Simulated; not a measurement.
## Could BiTeBr exist in this structure?

Plane-wave DFT with scalar-relativistic PAW potentials. The crystal relaxes under PBE to P3m1 with a = 4.346 Å, c = 7.218 Å, 39.36 Å³/atom. No spin polarisation.

Space group P3m1 (No. 156). a = 4.346 Å, b = 4.346 Å, c = 7.218 Å, α = 90.00°, β = 90.00°, γ = 120.00°
```json
{"atom": "Bi", "site": "1a", "symmetry": "3m.", "x": "0.0000", "y": "0.0000", "z": "0.0050"}
{"atom": "Te", "site": "1b", "symmetry": "3m.", "x": "0.3333", "y": "0.6667", "z": "0.2464"}
{"atom": "Br", "site": "1c", "symmetry": "3m.", "x": "0.6667", "y": "0.3333", "z": "0.7486"}
```

Problem. Test it against the elements, against displacements at the zone centre and against strain.

Solution.
- Energy over the elements: -0.508 eV/atom (PBE, standard states in the same functional, gases uncorrected)
- Optical modes at Γ: all 6 real, 75 to 158 cm⁻¹ (PBEsol, without the LO-TO term)
- Least eigenvalue of the elastic tensor: 7 GPa (PBEsol)

It passes all three tests. So it is a local minimum against everything tried and bound against the elements. Modes at other wave vectors, other structures and decomposition into other compounds weren't tested here. The modes and the tensor belong to cells relaxed at their own level (34.35 Å³/atom for the tensor), not to the cell shown; modes and shear constants soften as a cell grows, so the larger cell shown may fail a test that the smaller one passes.

Spin–orbit coupling is left out, which can shift energies with elements as heavy as these. The cell holds layers, and where no dispersion correction was added their binding is poorly described.

Time and hardware: 9 timed runs behind this took 2.4 s to 22 min of wall time each (median 11 s), on 1 to 4 threads of Intel Xeon Platinum 8488C (Sapphire Rapids) or Intel Xeon at 2.5 GHz (Skylake/Cascade Lake), where recorded. Of these: PBE cell relaxation (3 atoms), 96 s on one thread; PBEsol elastic-constant run (3 atoms), 6.9 min on one thread; PBEsol phonon run, 22 min on one thread. The times give a sense of scale, and aren't a controlled comparison. Some hosts were shared, so the times are rough. The program was a development build.
